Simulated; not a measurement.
## Perturbing LiH₂ClO

Base: an entry of the Crystallography Open Database (COD), ions relaxed with PBE at fixed cell.

```xyz
20
Lattice="3.7917 -3.8403 0.0000 3.7917 3.8403 0.0000 0.0000 0.0000 7.6235" Properties=species:S:1:pos:R:3 pbc="T T T"
Li    3.7917   -1.3759    1.9059
Li    3.7917    1.3759    5.7176
Li    0.0000    0.0000    3.8117
Li    0.0000    0.0000    0.0000
H     4.5595   -1.4092    4.3572
H     3.0240    1.4092    0.5455
H     4.5595    1.4092    3.2663
H     3.0240   -1.4092    7.0780
H     3.0240    1.4092    3.2663
H     4.5595   -1.4092    7.0780
H     3.0240   -1.4092    4.3572
H     4.5595    1.4092    0.5455
Cl    1.8171    0.2216    1.9059
Cl    5.7664   -0.2216    5.7176
Cl    1.8171   -0.2216    5.7176
Cl    5.7664    0.2216    1.9059
O     3.7918   -1.7956    3.8667
O     3.7918    1.7956    0.0549
O     3.7918    1.7956    3.7568
O     3.7918   -1.7956    7.5686
```

Atom numbers follow the list; atoms alike are taken as one site, whose name carries the number of the first.

Level of theory: DFT, PBE, plane waves and PAW, scalar-relativistic, 420 eV cutoff, Γ-centred 4×4×3 k-points, Fermi–Dirac smearing 0.02 eV.

Gradients in 10²¹ V/m², for some of the sites:

| site | atoms | V_zz base | η base | V_zz variant | η variant |
| --- | --- | --- | --- | --- | --- |
| Li1 | 1 | -0.23 | 0.12 | -0.23 | 0.11 |
| Li2 | 2 | -0.23 | 0.12 | -0.24 | 0.11 |
| Li3 | 3 | -0.20 | 0.12 | -0.19 | 0.12 |
| H6 | 6, 12 | 3.40 | 0.13 | 3.40 | 0.13 |
| H7 | 7 | 3.40 | 0.13 | 3.66 | 0.12 |
| H9 | 9 | 3.40 | 0.13 | 3.08 | 0.14 |
| Cl13 | 13 | -1.11 | 0.71 | -1.06 | 0.83 |
| Cl14 | 14 | -1.11 | 0.71 | -1.14 | 0.64 |
| Cl15 | 15 | -1.11 | 0.71 | -1.13 | 0.64 |
| Cl16 | 16 | -1.11 | 0.71 | -1.04 | 0.94 |
| O17 | 17 | -13.40 | 0.75 | -13.40 | 0.75 |
| O18 | 18 | -13.40 | 0.75 | -13.41 | 0.75 |
| O19 | 19 | -13.40 | 0.75 | -13.44 | 0.74 |
| O20 | 20 | -13.40 | 0.75 | -13.39 | 0.75 |

Task: Which change was made?
A. xy engineering shear strain of +2 %, ions at fixed fractional positions
B. volume scaled by 0.98, ions at fixed fractional positions
C. volume scaled by 1.04, ions at fixed fractional positions
D. atom 19 (O) moved by 0.05 Å along (0.014, -0.037, 0.030) Å

Result: D. It leaves 20 symmetry-distinct sites where the base has 5, which no other option does. The largest change of V_zz is on H9, from 3.40 to 3.08. The whole tensor moves most on O19, by 1.26 along its most changed direction. In per cent, |V_zz| changes by -9 to +8 on H, -6 to +3 on Cl, 0 on O (all sites that start above 0.5). Where |V_zz| stays above 0.1, η moves most on Cl16, from 0.71 to 0.94. The table leaves out 2 of the 16 sites, with |V_zz| up to 3.40; their tensors move by 0.01 at most along any direction. The statements above cover all sites.

With these PAW files V_zz is typically within 2 to 3 % of all-electron values, but misses above 10 % occur on Li. The lattice is static: at room temperature water may turn and average the couplings of its hydrogen.
For the variant: The atoms aren't relaxed after the move (largest force 0.8 eV/Å).

Cost: 5 timed runs behind this (inputs of 20 atoms) took 9.6 to 39 s of wall time each (median 13 s), on one thread of Intel Xeon Platinum 8488C (Sapphire Rapids). Launch command: `dft run input.yaml --threads 1 --pin off --max-ram 3072MiB --backend cpu --events-out ev --progress --plain --runs-dir out`. The hosts were shared, so the times are rough. The program was a development build.
